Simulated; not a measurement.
NaWO3: pressure against volume

NaWO3, Pm-3m, a = 3.909 Å. The structure is a COD entry; whether it is the stable form wasn't checked. The program: PBE, PAW, 420 eV, Γ-centred 10×10×10 mesh on 5 atoms, Gaussian smearing 0.10 eV; no spin polarisation. Symmetry fixes shape and atoms, so the cell is only scaled; pressure is positive in compression.

| V (Å³/atom) | P (GPa) |
| --- | --- |
| 10.510 | ? |
| 10.868 | 24.31 |
| 11.227 | 14.82 |
| 11.585 | 6.78 |
| 11.943 | -0.05 |
| 12.301 | -5.84 |
| 12.660 | -10.74 |
| 13.137 | -16.13 |

Task: Take V0 = 11.943 Å³/atom, count pressures from its P0 = -0.05 GPa, fit the third-order Birch–Murnaghan form to the other rows, and predict the missing pressure.

Result: With the Eulerian strain f = ½[(V0/V)^(2/3) − 1] and y = (P − P0)/[3f(1 + 2f)^(5/2)], the form is the line y = B0 + 1.5 B0 (B0′ − 4) f. Rows (f, y): 0.03245, 213.8; 0.02104, 212.5; 0.01025, 211.1; -0.00975, 207.9; -0.01906, 206.0; -0.03077, 204.2. Means f = 0.0006933, y = 209.25; Σ(Δf)² = 0.003003, ΣΔfΔy = 0.4655; the slope is their ratio. y = 209.1 + 155.0 f GPa, so B0 = 209.1 GPa and B0′ = 4 + 2 × (155.0)/(3 × 209.1) = 4.49. At V = 10.510, f = 0.04447, y = 215.99 and P = 35.61 GPa. The run gave 35.51 GPa, so the fit is 0.10 GPa too high, a small miss on the scale of the series.

Spin polarisation was left out, and a magnetic state may lie lower. Spin–orbit coupling is left out, which can shift energies with elements as heavy as these.

Symmetry holds off the tilts and polar distortions that many cubic perovskites undergo.

Cost: 8 runs of about 0.56 core-minutes in all, on Arm Neoverse V2 (shared hosts).